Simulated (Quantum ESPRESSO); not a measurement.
**NiS (Millerite) under changes of volume**

One of the cells (14.022 Å³/atom); the others are scaled copies at fixed shape and fractional positions:

```
CELL_PARAMETERS angstrom
4.80950 2.77677 1.04997
-4.80950 2.77677 1.04997
0.00000 -5.55353 1.04997
ATOMIC_POSITIONS crystal
Ni 0.26362 0.00019 0.00019
Ni 0.00019 0.00019 0.26362
Ni 0.00019 0.26362 0.00019
S 0.39160 0.72880 0.72880
S 0.72880 0.72880 0.39160
S 0.72880 0.39160 0.72880
```

```yaml
Program: Quantum ESPRESSO 7.5
Functional: LDA
Potentials_or_basis: GBRV 1.5 LDA
Cutoff: 612 eV
Density_cutoff: 4898 eV
k_mesh: 5 × 5 × 5
Occupations: fermi-dirac, width 0.05 eV
Spin: collinear spin, ferromagnetic start
Starting_moments: "[1.0, 1.0, 1.0, 0.0, 0.0, 0.0] μB"
```

```tsv
volume (Å³/atom)	energy over the lowest point (meV/atom)	pressure (GPa)	largest force (eV/Å)
13.181	0.00	-3.8	0.146
13.461	9.12	-6.9	0.142
13.742	?	?	?
14.022	41.78	-11.9	0.267
14.303	64.20	-13.9	0.339
14.583	90.06	-15.8	0.409
14.863	118.91	-17.4	0.475
```

Task: What does the run at 13.742 Å³/atom give?

Result: Energy over the lowest point 23.23 meV/atom; pressure -9.5 GPa; largest force 0.196 eV/Å.

Worked out: A Birch-Murnaghan fit of order 3 (a polynomial in V^(-2/3)) to the other rows has its minimum at 12.88 Å³/atom, just outside them, with B0 = V·E''(V) = 168 GPa and B' = 4.6 at fixed shape and positions, which overstates the stiffness. It gives 23.27 meV/atom at 13.742 Å³/atom, against the run's 23.23, and -dE/dV = -9.4 GPa, against -9.5.

Energies are extrapolated to zero smearing.

Caveats: all runs use coarse meshes.

Time and hardware: 7 timed runs behind this (LDA single point; inputs of 6 atoms) needed 2.2 to 2.5 min of wall time each (median 2.3 min), on 2 MPI ranks of Arm Neoverse V2. Launch command: `OMP_NUM_THREADS=1 mpirun -n 2 pw.x -nk 2 -in pw.in > pw.out`. The hosts were shared with other jobs, which can slow a run.
